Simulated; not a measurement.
# Defect calculation, host Si

These are results of DFT PBEsol, scalar-relativistic, plane waves, PAW, not measurements. Run with 420 eV cutoff, 3×3×3 k-mesh, Gaussian smearing of 0.02 eV, collinear spin in charge +1 alone.

Host crystal, relaxed:

```
Si
1.0
     0.00000    2.71692    2.71692
     2.71692    0.00000    2.71692
     2.71692    2.71692    0.00000
Si
2
Cartesian
  4.0754 4.0754 4.0754
  2.7169 2.7169 2.7169
```

Supercell of 32 atoms, rows in host cell vectors: 1 1 1; 1 -3 1; 1 1 -3. Atoms relax at the host's cell from a start displaced at random by 0.06 Å near the defect, so other minima may exist. The cell is small, so energies carry finite-size errors of tenths of an eV. The host's Kohn–Sham gap is 0.46 eV. Atoms are taken from and returned to the elements' standard states. Charged cells are corrected for image charges with the computed static dielectric tensor (mean 13.3) and aligned with the host's potential at far atoms (alignment terms reach 0.07 eV). No band-filling term is added, and the Fermi level counts from the host's valence band top.

The defect is an interstitial at (0.000, 0.000, 0.000) of the host cell.

| charge | E_f at the valence band top (eV) | over the neutral state (eV) | moment (μB) | largest move (Å) | atoms near the site |
| --- | --- | --- | --- | --- | --- |
| +1 | 3.46 | 0.02 | 0.79 | 1.68 | 1 Si at 1.77 Å, 2 Si at 1.83 Å |
| 0 | 3.44 | 0.00 | 0.00 | 1.64 | 1 Si at 1.75 Å, 2 Si at 1.81 Å |

Among the charges computed the stable one is 0 at the valence band top and stays so across the gap. In charge +1 the extra carrier would gain by moving to a band edge of the host, so it isn't bound in the gap. In charge +1, 0 the cell has partly filled bands: a level of the defect may be part filled, the carrier may sit in the host's bands, or levels may cross between the k points, so transitions that involve it are doubtful. Other sites of the defect weren't tried. Fractional moments come from partly filled bands of the small cell.

Problem. Which element is it? Judge by the nearest distance in charge 0 and covalent radii.
A. Pb
B. Mn
C. Cu
D. C
E. S

Solution. D. The nearest neighbour is Si at 1.75 Å, and the summed covalent radii with Si are 1.87 Å for C, 2.43 Å for Cu, 2.50 Å for Mn, 2.57 Å for Pb, 2.16 Å for S, so C fits best. Bonds can miss such sums by a tenth of an ångström or more.

Cost: 3 runs of about 39 core-minutes in all, on Intel Xeon Platinum 8488C (Sapphire Rapids) (shared hosts).